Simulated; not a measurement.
# PtSe2: biaxial against axial strain

This session takes PtSe2 and sets out to strain the cell in the xy plane and along z independently.

The COD entry's cell or inner coordinates are ideal or old and differ from later refinements, so a difference from it is no clean test against experiment.

Program: an electronic-structure code. Level of theory: DFT r2SCAN, scalar-relativistic, plane waves, PAW. These are calculated values, not measurements.

### Step 1. The starting structure

Symmetry: P-3m1, No. 164, trigonal system. Conventional cell: a = 3.724 Å, b = 3.724 Å, c = 5.062 Å, α = 90.00°, β = 90.00°, γ = 120.00°. Pt (site symmetry -3m) has 6 Se at 2.49 Å in its first shell of neighbours. Around Se (site symmetry 3m) lie 3 Pt at 2.49 Å.

Structure file:

```cif
data_structure
_symmetry_space_group_name_H-M 'P 1'
_symmetry_Int_Tables_number 1
_cell_length_a 3.7240
_cell_length_b 3.7240
_cell_length_c 5.0620
_cell_angle_alpha 90.000
_cell_angle_beta 90.000
_cell_angle_gamma 120.000
_cell_volume 60.80
loop_
_atom_site_label
_atom_site_type_symbol
_atom_site_fract_x
_atom_site_fract_y
_atom_site_fract_z
_atom_site_occupancy
Pt1 Pt 0.00000 0.00000 0.00000 1
Se1 Se 0.33333 0.66667 0.25000 1
Se2 Se 0.66667 0.33333 0.75000 1
```

The cell is taken as given, not relaxed at this level.

### Step 2. Zero of energy

The reference gives a free energy of -23494.3435 eV, pressure 4.90 GPa, largest force 0.364 eV/Å and gap on the mesh none (metal). It was computed beforehand with the settings of the runs below.

### Step 3. Setting up biaxial against axial strain

The cell is strained by p along both x and y and by q along z, with fractional coordinates fixed.

### Step 4. p = -0.030, q = -0.030

File input.yaml:

```yaml
crystal:
  lattice:
    - [3.6122805865, 0.0, 0.0]
    - [-1.8061402932, 3.1283267535, 0.0]
    - [0.0, 0.0, 4.91014]
  atoms:
    - { symbol: Pt, position: [0.0, 0.0, 0.0] }
    - { symbol: Se, position: [0.3333333333, 0.6666666667, 0.25] }
    - { symbol: Se, position: [0.6666666667, 0.3333333333, 0.75] }
basis:
  ecutwfc: 500
kpoints:
  mp_grid: { grid: [12, 12, 10] }
hamiltonian:
  xc: r2scan
scf:
  occupations: { method: gaussian, width: 0.15 }
output:
  forces: true
  stress: true
  eigenvalues: true
```

Started as:

```sh
dft run input.yaml --threads 1 --pin off --max-ram 2560MiB --backend cpu --events-out ev --progress --plain --runs-dir out
```

### Step 5. At p = -0.030, q = 0.000

input.yaml, as its differences from that of step 4:

```diff
@@ -4,3 +4,3 @@
     - [-1.8061402932, 3.1283267535, 0.0]
-    - [0.0, 0.0, 4.91014]
+    - [0.0, 0.0, 5.062]
   atoms:
```

### Step 6. Point p = -0.030, q = 0.030

input.yaml, as its differences from that of step 5:

```diff
@@ -4,3 +4,3 @@
     - [-1.8061402932, 3.1283267535, 0.0]
-    - [0.0, 0.0, 5.062]
+    - [0.0, 0.0, 5.21386]
   atoms:
```

### Step 7. At p = 0.000, q = -0.030

input.yaml, as its differences from that of step 6:

```diff
@@ -2,5 +2,5 @@
   lattice:
-    - [3.6122805865, 0.0, 0.0]
-    - [-1.8061402932, 3.1283267535, 0.0]
-    - [0.0, 0.0, 5.21386]
+    - [3.7240006046, 0.0, 0.0]
+    - [-1.8620003023, 3.2250791273, 0.0]
+    - [0.0, 0.0, 4.91014]
   atoms:
@@ -21 +21,5 @@
   eigenvalues: true
+  write_density: true
+  write_potential: true
+  elf: true
+  volumetric_format: npy
```

### Step 8. p = 0.000, q = 0.030

input.yaml, as its differences from that of step 7:

```diff
@@ -4,3 +4,3 @@
     - [-1.8620003023, 3.2250791273, 0.0]
-    - [0.0, 0.0, 4.91014]
+    - [0.0, 0.0, 5.21386]
   atoms:
@@ -21,5 +21 @@
   eigenvalues: true
-  write_density: true
-  write_potential: true
-  elf: true
-  volumetric_format: npy
```

### Step 9. p = 0.030, q = -0.030

input.yaml, as its differences from that of step 8:

```diff
@@ -2,5 +2,5 @@
   lattice:
-    - [3.7240006046, 0.0, 0.0]
-    - [-1.8620003023, 3.2250791273, 0.0]
-    - [0.0, 0.0, 5.21386]
+    - [3.8357206227, 0.0, 0.0]
+    - [-1.9178603114, 3.3218315011, 0.0]
+    - [0.0, 0.0, 4.91014]
   atoms:
```

### Step 10. At p = 0.030, q = 0.000

input.yaml, as its differences from that of step 9:

```diff
@@ -4,3 +4,3 @@
     - [-1.9178603114, 3.3218315011, 0.0]
-    - [0.0, 0.0, 4.91014]
+    - [0.0, 0.0, 5.062]
   atoms:
```

### Step 11. At p = 0.030, q = 0.030

input.yaml, as its differences from that of step 10:

```diff
@@ -4,3 +4,3 @@
     - [-1.9178603114, 3.3218315011, 0.0]
-    - [0.0, 0.0, 5.062]
+    - [0.0, 0.0, 5.21386]
   atoms:
```

### Step 12. p = -0.030, q = -0.015

input.yaml, as its differences from that of step 11:

```diff
@@ -2,5 +2,5 @@
   lattice:
-    - [3.8357206227, 0.0, 0.0]
-    - [-1.9178603114, 3.3218315011, 0.0]
-    - [0.0, 0.0, 5.21386]
+    - [3.6122805865, 0.0, 0.0]
+    - [-1.8061402932, 3.1283267535, 0.0]
+    - [0.0, 0.0, 4.98607]
   atoms:
```

(Steps that only read results are left out.)

**Question.** What will these runs give? Wanted: highest point; lowest point away from the origin.

The runs gave:

```
                         quantity                                        value
                    highest point  137.5 meV/atom at (p, q) = (-0.030, -0.030)
lowest point away from the origin             -12.0 meV/atom at (0.000, 0.030)
```

Of the points run, the lowest is (0.000, 0.030), 12.0 meV/atom below the undisturbed cell, which was taken as given and not relaxed at this level. At |p| = |q| = 0.030, points where p and q have the same sign cost 73.5 meV/atom on average, those of opposite sign 25.7: stretching in the plane is cheaper with a contraction along z. The runs treat Pt without spin-orbit coupling.

**Sources of the measured values.**

Angle-resolved photoemission on a single crystal, cleaved in situ and held at 20 K, shows a type-II Dirac point on the Γ–A line. It lies 1.48 eV below the Fermi level at kz = 0.37 c*, where c* = 2π/c, and the cone is strongly tilted along the out-of-plane direction [1].

X-ray photoelectron spectroscopy places the main Pt 4f component, assigned to PtSe₂, at about 72.3 eV in films made by selenising platinum layers 0.5 nm [4] and 5 nm [2] thick. Both spectra also contain smaller contributions from oxides and unreacted metal [2, 4]. A film grown by metal-organic chemical vapour deposition gives 73.3 eV, with C 1s as the charge reference [5]. The two positions differ by 1.0 eV, so the absolute binding energy is less certain than either figure suggests.

Raman spectroscopy at room temperature gives the in-plane Eg mode at about 175 cm⁻¹ and the out-of-plane A1g mode at 205 cm⁻¹ in a bulk crystal [1]. Selenised films give about 176 and 210 cm⁻¹, the Eg mode rising slightly as the film becomes thinner [2]. Rounded positions near 200 and 300 cm⁻¹, given for Eg and A1g in bulk and atomically thin samples [3], conflict with these measurements and should not be used for comparison. Anharmonicity and thermal expansion should put the room-temperature frequencies slightly below those of a static harmonic calculation.

A weaker feature near 230 cm⁻¹ in selenised films is attributed to a longitudinal optical mode by analogy with related layered compounds [2]. In the film from 0.5 nm of platinum it resolves into peaks near 230 and 237 cm⁻¹, assigned jointly to the A2u and Eu longitudinal modes [4].

Low-frequency Raman and coherent phonon spectroscopy follow the layer-breathing modes of films grown by molecular beam epitaxy on ZnO(0001). Through a linear chain model, these yield C33 = 31.8 ± 0.95 GPa and, extrapolated to the bulk, a cross-plane longitudinal sound velocity of 1873 ± 42 m/s [6].

Sources

[1] "Experimental evidence of type-II Dirac fermions in PtSe2" (2017, arXiv:1703.04242)
[2] "High-performance hybrid electronic devices from layered PtSe2 films grown at low temperature" (2016, arXiv:1606.08673)
[3] "Atomically thin noble metal dichalcogenide: a broadband mid-infrared semiconductor" (2018, doi:10.1038/s41467-018-03935-0)
[4] "Raman Characterization of Platinum Diselenide Thin Films" (2015, arXiv:1512.09317)
[5] "Metal-Organic Chemical Vapor Deposition of PtSe2" (2023, arXiv:2301.13709)
[6] "Phonon dynamics and thermal conductivity of PtSe2 thin films: Impact of crystallinity and film thickness on heat dissipation" (2021, arXiv:2111.13395)

Timing: 9 of the runs behind this (r2SCAN single point; inputs of 3 atoms) needed 22 to 29 s of wall time each (median 25 s), on one thread of Intel Xeon at 2.7 GHz. The hosts were shared, so the times are rough. The program was a development build.
